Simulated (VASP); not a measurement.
Crystal: SnPt3.

```
CELL_PARAMETERS angstrom
4.00000 0.00000 0.00000
0.00000 4.00000 0.00000
0.00000 0.00000 4.00000
ATOMIC_POSITIONS crystal
Pt 0.50000 0.50000 0.00000
Pt 0.50000 0.00000 0.50000
Pt 0.00000 0.50000 0.50000
Sn 0.00000 0.00000 0.00000
```

Program: VASP 6.6.1. Alike in all runs: task single point; no spin polarisation; cell as given; cutoff (eV) 520. Hardware: 1 thread of Intel(R) Xeon(R) 6975P-C (Granite Rapids) (shared host).

**Question.** Order these runs on this cell by their wall time, lowest first.
A. level HSE06+D3; potentials or basis VASP PAW PBE potentials, release 64 (Pt, Sn_d); k mesh 4 × 4 × 4; smearing gaussian 0.01 eV; grid for exact exchange (PRECFOCK) Fast; screening parameter 0.2 1/A; mesh quality coarse
B. level PBEsol; potentials or basis VASP PAW PBE potentials, release 64 (Pt, Sn_d); k mesh 7 × 7 × 7; smearing gaussian 0.1 eV; mesh quality not flagged
C. level TB-mBJ; potentials or basis VASP PAW PBE potentials, release 54 (Pt, Sn_d); k mesh 7 × 7 × 7; smearing methfessel-paxton 0.2 eV; mesh quality not flagged

**Answer.** B (22 s), C (77 s), A (620 s).

Caveats: some runs use coarse meshes.
